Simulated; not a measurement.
**WO2: how settings move the results**

An exercise on one series of results from a longer session: the logs are not shown, and one member is left open.

Computed with an electronic-structure code (DFT PBE, scalar-relativistic, plane waves, PAW, unless a step's input says otherwise).

3 further runs of the same task are left out: 2 for a known fault of the program, 1 set aside as unsound or not needed.

### The starting structure

The structure is tetragonal, space group P4_2/mnm (No. 136). Conventional cell: a = 4.860 Å, b = 4.860 Å, c = 2.770 Å, α = 90.00°, β = 90.00°, γ = 90.00°. Around W (site symmetry mmm) lie 6 O at 1.95 to 2.06 Å. O (site symmetry m2m) has 3 W at 1.95 to 2.06 Å as nearest neighbours.

Structure file:

```cif
data_structure
_symmetry_space_group_name_H-M 'P 1'
_symmetry_Int_Tables_number 1
_cell_length_a 4.8600
_cell_length_b 4.8600
_cell_length_c 2.7700
_cell_angle_alpha 90.000
_cell_angle_beta 90.000
_cell_angle_gamma 90.000
_cell_volume 65.43
loop_
_atom_site_label
_atom_site_type_symbol
_atom_site_fract_x
_atom_site_fract_y
_atom_site_fract_z
_atom_site_occupancy
W1 W 0.00000 0.00000 0.00000 1
W2 W 0.50000 0.50000 0.50000 1
O1 O 0.30000 0.30000 0.00000 1
O2 O 0.20000 0.80000 0.50000 1
O3 O 0.70000 0.70000 0.00000 1
O4 O 0.80000 0.20000 0.50000 1
```

The structure comes from the Crystallography Open Database; it is used as listed.

### The base run, which the others are set against

input.yaml

```yaml
crystal:
  lattice:
    - [4.86, 0.0, 0.0]
    - [0.0, 4.86, 0.0]
    - [0.0, 0.0, 2.77]
  atoms:
    - { symbol: W, position: [0.0, 0.0, 0.0] }
    - { symbol: W, position: [0.5, 0.5, 0.5] }
    - { symbol: O, position: [0.3, 0.3, 0.0] }
    - { symbol: O, position: [0.2, 0.8, 0.5] }
    - { symbol: O, position: [0.7, 0.7, 0.0] }
    - { symbol: O, position: [0.8, 0.2, 0.5] }
basis:
  ecutwfc: 420
kpoints:
  mp_grid: { grid: [8, 8, 12] }
hamiltonian:
  xc: pbe
scf:
  occupations: { method: gaussian, width: 0.1 }
output:
  forces: true
  stress: true
  eigenvalues: true
  populations: true
```

Its results, from an earlier run: -3839.9214 eV/atom at zero smearing, pressure 20.66 GPa, largest force 3.620 eV/Å, no gap on the mesh, in 6 SCF cycles and 18 s.

Set-up of the first run:

input.yaml

```yaml
crystal:
  lattice:
    - [4.86, 0.0, 0.0]
    - [0.0, 4.86, 0.0]
    - [0.0, 0.0, 2.77]
  atoms:
    - { symbol: W, position: [0.0, 0.0, 0.0] }
    - { symbol: W, position: [0.5, 0.5, 0.5] }
    - { symbol: O, position: [0.3, 0.3, 0.0] }
    - { symbol: O, position: [0.2, 0.8, 0.5] }
    - { symbol: O, position: [0.7, 0.7, 0.0] }
    - { symbol: O, position: [0.8, 0.2, 0.5] }
basis:
  ecutwfc: 420
kpoints:
  mp_grid: { grid: [1, 1, 1] }
hamiltonian:
  xc: pbe
scf:
  occupations: { method: gaussian, width: 0.1 }
output:
  forces: true
  stress: true
  eigenvalues: true
```

On the command line:

```bash
$ dft run input.yaml --threads 1 --pin off --max-ram 2560MiB --backend cpu --events-out ev --progress --plain --runs-dir out
```

Among the steps run: K-point mesh set to 1×1×1; K-point mesh: 2×2×2; K-point mesh: 2×2×4; K-point mesh set to 4×4×6; K-point mesh: 6×6×8; K-point mesh set to 6×6×10; K-point mesh set to 8×8×14; K-point mesh: 10×10×16; K-point mesh: 12×12×20; K-point mesh set to 12×12×22.

One table of the session follows, with a row left open; its other results are not shown here.

```
    mesh  pressure (GPa)  largest change of a force component (eV/Å)
   1×1×1               ?                                           ?
   2×2×2           15.86                                       0.444
   2×2×4           21.74                                       0.218
   4×4×6           20.60                                       0.089
   6×6×8           20.75                                       0.035
  6×6×10           20.57                                       0.045
  8×8×12           20.66                                       0.015
  8×8×14           20.59                                       0.008
10×10×16           20.63                                       0.004
12×12×20           20.62                                       0.002
12×12×22           20.59                                       0.000
```

Estimate the missing values for 1×1×1.

**Answer.** pressure (GPa): 25.38; largest change of a force component (eV/Å): 3.388. In the column «pressure (GPa)» it is the highest.

The times were taken beside other jobs on the same host; read them as orders of magnitude.

Limits of these values: That is measured against the best run here, which may itself be short of the limit. The gaps on the coarsest meshes are artefacts of sampling: the crystal is a metal on the dense ones. The error changes sign along the series, since a k mesh isn't variational, and a metal needs dense meshes to resolve its Fermi surface. The listed cell is far from this method's equilibrium (20.7 GPa, forces up to 3.62 eV/Å), so its values are not those of the relaxed crystal. The final runs have no spin polarisation, so no magnetic state was tried and one may lie lower.

Run times: 11 of the runs behind this (PBE single point; inputs of 6 atoms) took 1 to 57 s of wall time each (median 8.1 s), on one thread of AMD EPYC 7R43 (Zen 3) or Intel Xeon Platinum 8259CL (Skylake/Cascade Lake). The machines were shared with other jobs. The program was a development build.
